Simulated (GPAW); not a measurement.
A run of GPAW 26.7.0 is set up as follows.

run.py

```python
from ase.dft.bandgap import bandgap
from ase.io import write
from ase.spacegroup import crystal
from ase.units import GPa
from gpaw import GPAW, PW, setup_paths

setup_paths.insert(0, '.')

# Si 4a
# C 4c
atoms = crystal(['Si', 'C'],
                basis=[[0.0, 0.0, 0.0],
                       [0.25, 0.25, 0.25]],
                spacegroup=216, setting=1,  # F-43m
                cellpar=[4.358, 4.358, 4.358, 90.0, 90.0, 90.0],
                primitive_cell=True)

calc = GPAW(mode=PW(800),
            xc='PBEsol',
            kpts={'size': (10, 10, 10), 'gamma': True},
            occupations={'name': 'fermi-dirac', 'width': 0.05},
            nbands=11,
            convergence={'density': 1e-05, 'energy': 1e-05},
            maxiter=150,
            txt='gpaw.txt')
atoms.calc = calc
energy = atoms.get_potential_energy()
forces = atoms.get_forces()
stress = atoms.get_stress()
calc.write('gs.gpw')
write('result.traj', atoms)
print(f'Energy: {energy:.6f} eV')
print('Forces (eV/A):')
print(forces.round(4))
print('Stress (GPa):', (stress / GPa).round(3))
print('Fermi level:', round(calc.get_fermi_level(), 4), 'eV')
print(f'Gap: {bandgap(calc)[0]:.4f} eV, direct: {bandgap(calc, direct=True)[0]:.4f} eV')

path = atoms.cell.bandpath('GXWKGLUWLK,UX', npoints=60, eps=1e-4)
bs_calc = calc.fixed_density(kpts=path, symmetry='off', nbands=19,
                             convergence={'bands': 'CBM+6.0', 'eigenstates': 1e-6}, txt='bands.txt')
bs = bs_calc.band_structure()
bs.write('bs.json')
print(f'Gap on the path: {bandgap(bs_calc)[0]:.4f} eV')
```

Potentials or basis: PAW data sets generated in the run's folder for this functional, pw.

The run is started by

```bash
$ gpaw-setup -f PBEsol C Si
$ OMP_NUM_THREADS=1 python run.py
```

Task: Estimate the band gap along the path.

Result: 1.24 eV, indirect (least direct gap 4.45 eV).

Task: What does it give for the pressure?

Result: 1.0 GPa.

Task: What does it give for the band gap on the k mesh?

Result: 1.24 eV, indirect (least direct gap 4.45 eV).

Levels at the corners of the path, in eV from the valence-band top:
```tsv
point	band 2	band 3	band 4	band 5	band 6	band 7
Γ	0.00	0.00	0.00	6.22	7.24	7.24
X	-7.84	-3.21	-3.21	1.24	4.19	13.96
W	-7.04	-5.06	-4.75	5.12	9.38	9.43
K	-7.30	-5.62	-2.62	2.99	7.68	11.79
Γ	0.00	0.00	0.00	6.22	7.24	7.24
L	-8.61	-1.06	-1.06	5.37	7.14	7.14
U	-7.30	-5.62	-2.62	2.99	7.68	11.79
W	-7.04	-5.06	-4.75	5.12	9.38	9.43
L	-8.61	-1.06	-1.06	5.37	7.14	7.14
K	-7.30	-5.62	-2.62	2.99	7.68	11.79
U	-7.30	-5.62	-2.62	2.99	7.68	11.79
X	-7.84	-3.21	-3.21	1.24	4.19	13.96
```

**What was measured.**

From “Insight into the structural, elastic and electronic properties of a new orthorhombic 6O-SiC polytype”, 2020, pmc:7200658, for a bulk crystal of SiC: band gap 2.4 eV (indirect).

Against the measured gap of SiC, 2.4 eV (indirect; quoted in “Insight into the structural, elastic and electronic properties of a new orthorhombic 6O-SiC polytype”, 2020, pmc:7200658), the calculated 1.24 eV is off by -1.16 eV. The value is that of PBEsol, without temperature or zero-point motion. Semilocal functionals fall short of measured gaps as a rule.

Cost: the PBEsol band structure behind this (2 atoms in its input) took 39 s on one thread of Arm Neoverse N1. The host was shared with other jobs, which can slow a run.
